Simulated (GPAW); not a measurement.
# TaSeS (P3m1) in GPAW: convergence with density grid spacing (A)

Aim: find how far density grid spacing (A) must go before the results for TaSeS settle, at LDA. This setting moves, with any that are tied to it; all else stays.

Everything below comes from runs of GPAW 26.7.0. Logs are shortened: lines on timing, memory, paths and dates and some standing lists are left out, and cuts for length are marked. The log counts tension as positive stress, the text compression.

## (1) Starting point

It takes space group P3m1 (No. 156, trigonal). The conventional cell has a = 3.433 Å, b = 3.433 Å, c = 6.400 Å, α = 90.00°, β = 90.00°, γ = 120.00°. Ta (site symmetry 3m) is surrounded by 3 S at 2.49 Å and 3 Se at 2.62 Å. Around Se (site symmetry 3m) lie 3 Ta at 2.62 Å. Around S (site symmetry 3m) lie 3 Ta at 2.49 Å.

The cell comes from a database or a generator and needn't be the stable form of this composition.

## (2) With density grid spacing (A) 0.24

Contents of run.py:

```python
from ase.dft.bandgap import bandgap
from ase.io import read, write
from ase.units import GPa
from gpaw import GPAW, PW

atoms = read('POSCAR')

calc = GPAW(mode=PW(600),
            h=0.24,
            xc='LDA',
            kpts={'size': (7, 7, 3), 'gamma': True},
            occupations={'name': 'fermi-dirac', 'width': 0.05},
            nbands=25,
            convergence={'density': 1e-05, 'energy': 1e-05},
            maxiter=100,
            txt='gpaw.txt')
atoms.calc = calc
energy = atoms.get_potential_energy()
forces = atoms.get_forces()
stress = atoms.get_stress()
calc.write('gs.gpw')
write('result.traj', atoms)
print(f'Energy: {energy:.6f} eV')
print('Forces (eV/A):')
print(forces.round(4))
print('Stress (GPa):', (stress / GPa).round(3))
print('Fermi level:', round(calc.get_fermi_level(), 4), 'eV')
print(f'Gap: {bandgap(calc)[0]:.4f} eV, direct: {bandgap(calc, direct=True)[0]:.4f} eV')
```

Contents of POSCAR:

```
TaSeS
1.0
    3.4333277683      0.0000000000      0.0000000000
   -1.7166638842      2.9733490669      0.0000000000
    0.0000000000      0.0000000000      6.3999500000
Ta Se S
1 1 1
Direct
    0.0000000000      0.0000000000      0.0105970000
    0.6666666667      0.3333333333      0.7439080000
    0.3333333333      0.6666666667      0.2454950000
```

Potentials or basis: the program's PAW data sets (release 1.2.1) made for this functional, pw.

Run with:

```sh
> OMP_NUM_THREADS=1 python run.py
```

It took 13 s on 1 thread of Arm Neoverse V2, shared host; peak memory 0.16 GiB.

What came out:

```
Free energy            : -22.5400 eV
Pressure               : -7.1 GPa
Largest force          : 0.603 eV/Å
Band gap on the k mesh : none (metal or under the smearing width)
```

## (3) With density grid spacing (A) 0.2

run.py, as its differences from that of step 2:

```diff
@@ -8,3 +8,3 @@
 calc = GPAW(mode=PW(600),
-            h=0.24,
+            h=0.2,
             xc='LDA',
```

POSCAR is that of step 2.

Potentials or basis: the program's PAW data sets (release 1.2.1) made for this functional, pw.

Run with:

```sh
> OMP_NUM_THREADS=1 python run.py
```

Run time: 15 s. Hardware: 1 thread of Arm Neoverse V2, shared host; peak memory 0.16 GiB.

Results:

```yaml
Free_energy: -22.5427 eV
Pressure: -7.0 GPa
Largest_force: 0.602 eV/Å
Band_gap_on_the_k_mesh: none (metal or under the smearing width)
```

## (4) With density grid spacing (A) 0.17

run.py, as its differences from that of step 3:

```diff
@@ -8,3 +8,3 @@
 calc = GPAW(mode=PW(600),
-            h=0.2,
+            h=0.17,
             xc='LDA',
```

POSCAR is that of step 3.

Run with:

```sh
> OMP_NUM_THREADS=1 python run.py
```

Run time: 21 s. Hardware: 1 thread of Arm Neoverse V2, shared host; peak memory 0.17 GiB.

Results:

```yaml
Free_energy: -22.5425 eV
Pressure: -7.1 GPa
Largest_force: 0.602 eV/Å
Band_gap_on_the_k_mesh: none (metal or under the smearing width)
```

## (5) With density grid spacing (A) 0.15

run.py, as its differences from that of step 4:

```diff
@@ -8,3 +8,3 @@
 calc = GPAW(mode=PW(600),
-            h=0.17,
+            h=0.15,
             xc='LDA',
```

POSCAR is that of step 4.

Run with:

```sh
> OMP_NUM_THREADS=1 python run.py
```

It took 26 s on 1 thread of Arm Neoverse V2, shared host; peak memory 0.19 GiB.

It converged, with:

- Free energy: -22.5425 eV
- Pressure: -7.1 GPa
- Largest force: 0.602 eV/Å
- Band gap on the k mesh: none (metal or under the smearing width)

## (6) With density grid spacing (A) 0.13

run.py, as its differences from that of step 5:

```diff
@@ -8,3 +8,3 @@
 calc = GPAW(mode=PW(600),
-            h=0.15,
+            h=0.13,
             xc='LDA',
```

POSCAR is that of step 5.

Potentials or basis: the program's PAW data sets (release 1.2.1) made for this functional, pw.

Run with:

```sh
> OMP_NUM_THREADS=1 python run.py
```

Wall time 34 s (1 thread of Arm Neoverse V2, shared host); peak memory 0.21 GiB.

The run converged. Its results:

- Free energy: -22.5425 eV
- Pressure: -7.1 GPa
- Largest force: 0.602 eV/Å
- Band gap on the k mesh: none (metal or under the smearing width)

## (7) With density grid spacing (A) 0.11

run.py, as its differences from that of step 6:

```diff
@@ -8,3 +8,3 @@
 calc = GPAW(mode=PW(600),
-            h=0.13,
+            h=0.11,
             xc='LDA',
```

POSCAR is that of step 6.

Run with:

```sh
> OMP_NUM_THREADS=1 python run.py
```

Run time: 38 s. Hardware: 1 thread of Arm Neoverse V2, shared host; peak memory 0.26 GiB.

The run converged. Its results:

```yaml
Free_energy: -22.5425 eV
Pressure: -7.1 GPa
Largest_force: 0.602 eV/Å
Band_gap_on_the_k_mesh: none (metal or under the smearing width)
```

## (8) With density grid spacing (A) 0.09

run.py, as its differences from that of step 7:

```diff
@@ -8,3 +8,3 @@
 calc = GPAW(mode=PW(600),
-            h=0.11,
+            h=0.09,
             xc='LDA',
```

POSCAR is that of step 7.

Potentials or basis: the program's PAW data sets (release 1.2.1) made for this functional, pw.

Run with:

```sh
> OMP_NUM_THREADS=1 python run.py
```

gpaw.txt:

```text
__  _  _
 | _ |_)|_||  |
 |__||  | ||/\| - 26.7.0

Input parameters:
  mode=PW(ecut=600.0),
  convergence={'density': 1e-05, 'energy': 1e-05},
  h=0.09,
  kpts=MonkhorstPack(size=(7, 7, 3), gamma=True),
  maxiter=100,
  nbands=25,
  occupations=Occupations(name='fermi-dirac', width=0.05),
  xc=XC(name='LDA')

Diagonalizing LCAO Hamiltonian
Converting LCAO to pw mode

            Se

         S

       Ta

Atoms  # Å, Bohr magnetons
|   | symbol |         x |        y |        z |    initial magnetic moments |
|---|--------|-----------|----------|----------|-----------------------------|
| 0 |     Ta |  0.000000 | 0.000000 | 0.067820 | ( 0.0000,  0.0000,  0.0000) |
| 1 |     Se |  1.716664 | 0.991116 | 4.760974 | ( 0.0000,  0.0000,  0.0000) |
| 2 |      S | -0.000000 | 1.982233 | 1.571156 | ( 0.0000,  0.0000,  0.0000) |

Unit cell  # Å
| periodic |         x |        y |        z |  lengths |     angles |
|----------|-----------|----------|----------|----------|------------|
|      yes |  3.433328 | 0.000000 | 0.000000 | 3.433328 |  90.000000 |
|      yes | -1.716664 | 2.973349 | 0.000000 | 3.433328 |  90.000000 |
|      yes |  0.000000 | 0.000000 | 6.399950 | 6.399950 | 120.000000 |

Number of symmetries: 6
Symmetry operations  # r_c * U_cc + t_c -> r_c
|   | kind |            matrix            |
|---|------|------------------------------|
| 0 |  σ   |  1, 1, 0,  0,-1, 0,  0, 0, 1 |
| 1 |  E   |  1, 0, 0,  0, 1, 0,  0, 0, 1 |
| 2 |  C3  |  0, 1, 0, -1,-1, 0,  0, 0, 1 |
| 3 |  σ   |  0,-1, 0, -1, 0, 0,  0, 0, 1 |
| 4 |  σ   | -1, 0, 0,  1, 1, 0,  0, 0, 1 |
| 5 |  C3  | -1,-1, 0,  1, 0, 0,  0, 0, 1 |

BZ-sampling:
  Number of BZ points: 147
  Number of IBZ points: 20

  Monkhorst-Pack size: [7, 7, 3]
  Monkhorst-Pack shift: [0, 0, 0]

K-points  # in reciprocal-cell coordinates
|     |                                coordinates |     weight |
|-----|--------------------------------------------|------------|
|   0 | (  0.00000000,   0.00000000,   0.00000000) | 0.00680272 |
|   1 | (  0.00000000,   0.00000000,   0.33333333) | 0.01360544 |
|   2 | (  0.14285714,   0.00000000,  -0.33333333) | 0.04081633 |
|   3 | (  0.14285714,   0.00000000,   0.00000000) | 0.04081633 |
|   4 | (  0.14285714,   0.00000000,   0.33333333) | 0.04081633 |
|   5 | (  0.28571429,  -0.14285714,   0.00000000) | 0.04081633 |
|   6 | (  0.28571429,  -0.14285714,   0.33333333) | 0.08163265 |
|   7 | (  0.28571429,   0.00000000,  -0.33333333) | 0.04081633 |
|   8 | (  0.28571429,   0.00000000,   0.00000000) | 0.04081633 |
|   9 | (  0.28571429,   0.00000000,   0.33333333) | 0.04081633 |
| ... |                                            |            |
|  19 | (  0.42857143,   0.42857143,   0.33333333) | 0.08163265 |

Plane wave coefficients: 2190
Cutoff: 600.0 eV

Spin-components: 1 (collinear spins)
Bands:           25
Projectors:      16
Spin-degeneracy: 2
Datatype:        complex128

Parallelization:
  kpt:    1
  domain: 1
  band:   1

Density:
  Valence electrons: 25.0
  Components: 1
  Grid points: [40 40 72]
  Charge: 0.0  # |e|

Potential:
  Grid points: [40 40 72]

species:
  Ta:
    name:    Tantalum
    Z:       73.0
    valence: 13
    core:    60
    charge:  0.0  # [|e|]
    compensation charges:
      type: gauss
      rc: 0.42  # [Å]
      lmax: 2
    cutoffs:
      filter: 2.36  # [Å]
      core: 3.45  # [Å]
    projectors
    | kind |    occ | energy [eV] | rcut [Å] |
    |------|--------|-------------|----------|
    |   5s |  2.000 |     -72.979 |    1.365 |
    |   6s |  2.000 |      -5.599 |    1.365 |
    |   5p |  6.000 |     -39.590 |    1.349 |
    |   6p |  0.000 |      -1.483 |    1.349 |
    |   5d |  3.000 |      -3.794 |    1.307 |
    |    d |        |      23.417 |    1.307 |

    Using partial waves for Ta as LCAO basis

  Se:
    name:    Selenium
    Z:       34.0
    valence: 6
    core:    28
    charge:  0.0  # [|e|]
    compensation charges:
      type: gauss
      rc: 0.27  # [Å]
      lmax: 2
    cutoffs:
      filter: 1.77  # [Å]
      core: 2.67  # [Å]
    projectors
    | kind |    occ | energy [eV] | rcut [Å] |
    |------|--------|-------------|----------|
    |   4s |  2.000 |     -17.472 |    0.847 |
    |   4p |  4.000 |      -6.656 |    1.005 |
    |    s |        |       9.739 |    0.847 |
    |    p |        |      20.555 |    1.005 |
    |    d |        |       0.000 |    0.847 |

    Using partial waves for Se as LCAO basis

  S:
    name:    Sulfur
    Z:       16.0
    valence: 6
    core:    10
    charge:  0.0  # [|e|]
    compensation charges:
      type: gauss
      rc: 0.24  # [Å]
      lmax: 2
    cutoffs:
      filter: 1.77  # [Å]
      core: 1.66  # [Å]
    projectors
    | kind |    occ | energy [eV] | rcut [Å] |
    |------|--------|-------------|----------|
    |   3s |  2.000 |     -17.278 |    0.974 |
    |   3p |  4.000 |      -7.106 |    0.979 |
    |    s |        |       9.933 |    0.974 |
    |    p |        |      20.105 |    0.979 |
    |    d |        |       0.000 |    0.900 |

    Using partial waves for S as LCAO basis

Reference energy: -500764.077166  # eV

eigensolver:
  PPCG
  Converge bands: occupied
  niter=2

density mixing:
  MSR1-Mixer
  Pratt-step length: 0.05
  Maximum mixing coefficient: 0.75
  Old densities: 10
  SVD Regularization: 0.005
  Good broyden scale: 1.0
  Trust region scale: 1.0
  Backstep threshold: 4.0
  History deletion threshold: 6.0
  Fourier metric: weight=20.0, sigma=0.015

occupation numbers:
  Fermi-Dirac:
    width: 0.0500  # eV

poisson solver:
  ecut: 4800.0  # eV

xc functional:
  name: None

convergence criteria:
- Maximum integral of absolute [dens]ity change: 1e-05 electrons / valence electron
- Maximum [total energy] change in last 3 cyles: 1e-05 eV / valence electron
- Maximum integral of absolute [eigenst]ate change: 4e-08 eV^2 / valence electron
maximum number of iterations: 100

SCF iterations
|iter     | |      energy | eigst |  dens |
|---------|-|-------------|-------|-------|
|iter:   1| |  -22.983930 | +0.10 |       |
|iter:   2| |  -22.889854 | -1.95 | -1.15 |
|iter:   3| |  -22.568801 | -1.79 | -1.20 |
|iter:   4| |  -22.542621 | -2.69 | -1.60 |
|iter:   5| |  -22.535811 | -3.56 | -1.89 |
|iter:   6| |  -22.535220 | -3.89 | -2.18 |
|iter:   7| |  -22.534334 | -4.68 | -2.68 |
|iter:   8| |  -22.534343 | -5.82 | -3.25 |
|iter:   9| |  -22.534342c| -7.23 | -3.97 |
|iter:  10| |  -22.534342c| -7.55c| -4.53 |
|iter:  11| |  -22.534342c| -8.13c| -5.32c|

Converged in 11 steps
Energy contributions relative to reference atoms: (reference = -500764.077166)

Energy contributions:
  Kinetic:          12.064408
  Coulomb:         -14.892233
  Zero:             -0.164643
  External:          0.000000
  Xc:              -19.533679
  Entropy:          -0.016390
  Spinorbit:         0.000000
  ----------------------------
  Free energy:     -22.542537
  Extrapolated:    -22.534342

dipole moment: (-5.672488, -11.001807, -21.408435)  # |e|*Ang

Fermi level: 6.913
Eigenvalues  # (at kpt = [0.000, 0.000, 0.000])
| band index |      eig [eV] | occ [0-2] |
|------------|---------------|-----------|
|          0 |       -61.753 |     2.000 |
|        ... |               |           |
|          5 |        -6.241 |     2.000 |
|          6 |         0.404 |     2.000 |
|          7 |         3.432 |     2.000 |
|          8 |         3.432 |     2.000 |
|          9 |         5.416 |     2.000 |
|         10 |         6.692 |     1.976 |
[... 8 lines left out ...]
|         19 |        16.044 |     0.000 |
|         20 |        16.044 |     0.000 |
|        ... |               |           |
|         24 |        20.187 |     0.000 |

No gap
No difference between direct/indirect transitions

Forces  # eV/Ang
|        x |        y |        z |
|----------|----------|----------|
|  0.00000 | -0.00000 | -0.03274 |  # Ta   0
|  0.00000 | -0.00000 |  0.60164 |  # Se   1
| -0.00000 |  0.00000 | -0.56878 |  # S    2

Stress tensor  # eV/Ang^3
|        x |        y |        z |
|----------|----------|----------|
| 0.043476 | 0.000000 | 0.000000 |
| 0.000000 | 0.043476 | 0.000000 |
| 0.000000 | 0.000000 | 0.045078 |

# Writing to gs.gpw (mode='')
```

It took 88 s on 1 thread of Arm Neoverse V2, shared host; peak memory 0.36 GiB.

Results:

```yaml
Free_energy: -22.5425 eV
Pressure: -7.1 GPa
Largest_force: 0.602 eV/Å
Band_gap_on_the_k_mesh: none (metal or under the smearing width)
```

## (9) Summary

```csv
density grid spacing (A),"energy less the tightest run, at zero smearing (meV/atom)",pressure (GPa),SCF cycles,CPU time (s),peak memory (GiB)
0.24,0.86,-7.11,11,13,0.16
0.2,-0.06,-7.05,11,15,0.16
0.17,0.00,-7.05,11,21,0.17
0.15,0.00,-7.05,11,26,0.19
0.13,0.00,-7.05,11,34,0.21
0.11,0.00,-7.05,11,38,0.26
0.09,0.00,-7.05,11,88,0.36
```

Against the tightest run, the energy stays within 1 meV/atom from 0.24 on; the pressure stays within 0.1 GPa from 0.24 on. The tightest run that finished is the yardstick and may itself not be fully converged.
